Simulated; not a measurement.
Input of a run:

input.yaml

```yaml
crystal:
  lattice:
    - [-3.258852635, 3.258852635, 2.9505761257]
    - [3.258852635, -3.258852635, 2.9505761257]
    - [3.258852635, 3.258852635, -2.9505761257]
  atoms:
    - { symbol: Zr, position: [0.0, 0.0, 0.0] }
    - { symbol: Zr, position: [0.75, 0.25, 0.5] }
    - { symbol: Si, position: [0.5, 0.5, 0.0] }
    - { symbol: Si, position: [0.25, 0.75, 0.5] }
    - { symbol: O, position: [0.6797, 0.4958, 0.8161] }
    - { symbol: O, position: [0.2458, 0.9297, 0.3161] }
    - { symbol: O, position: [0.6797, 0.8636, 0.1839] }
    - { symbol: O, position: [0.6136, 0.9297, 0.6839] }
    - { symbol: O, position: [0.0703, 0.3864, 0.3161] }
    - { symbol: O, position: [0.5042, 0.3203, 0.1839] }
    - { symbol: O, position: [0.0703, 0.7542, 0.6839] }
    - { symbol: O, position: [0.1364, 0.3203, 0.8161] }
hamiltonian:
  xc: blyp
  pseudopotentials: { kind: paw }
kpoints:
  mp_grid: { grid: [6, 6, 6] }
  band_path:
    path:
      - [[0.0, 0.0, 0.0], [0.0, 0.0, 0.5], [-0.5, 0.5, 0.5], [0.0, 0.0, 0.0], [0.4549388111, 0.4549388111, -0.4549388111], [0.25, 0.25, 0.25], [0.0, 0.5, 0.0], [-0.4549388111, 0.5450611889, 0.4549388111], [-0.5, 0.5, 0.5]]
      - [[0.0, 0.0, 0.5], [0.25, 0.25, 0.25]]
    npoints: 10
scf:
  occupations: { method: gaussian, width: 0.025 }
  n_extra_bands: 30
output:
  forces: true
  stress: true
  eigenvalues: true
  fatbands: true
```

Potentials or basis: built-in PAW.

Command:

```bash
$ dft run input.yaml --threads 4 --pin off --max-ram 10240MiB --backend cpu --events-out ev --progress --plain --runs-dir out
```

Question: What does it give for the largest force?

Answer: 0.529 eV/Å.

Question: Estimate the pressure.

Answer: 22.9 GPa.

Question: What does it give for the band gap along the path?

Answer: 4.98 eV, indirect (least direct gap 5.23 eV).

Question: What does it give for the band gap on the k mesh?

Answer: 5.00 eV, indirect (least direct gap 5.23 eV).

Forces on the atoms (eV/Å):
```
Zr   0.000  0.000  0.000
Zr   0.000  0.000  0.000
Si   0.000  0.000  0.000
Si   0.000  0.000  0.000
O   -0.508  0.000  0.148
O    0.000 -0.508  0.148
O    0.508  0.000  0.148
O    0.000  0.508  0.148
O   -0.508  0.000 -0.148
O    0.000  0.508 -0.148
O    0.508  0.000 -0.148
O    0.000 -0.508 -0.148
```

Caveat: the pressure holds a Pulay correction of +0.9 GPa for the finite cutoff; the PAW data sets come from PBE, with cores solved anew for the run's functional, which leaves a small shift of forces and pressure.

Timing: the BLYP band structure behind this (12 atoms in its input) needed 16 s (wall time) on 4 threads of Arm Neoverse V1, with a peak memory of 0.72 GiB. The host was shared with other jobs. The program was a development build.
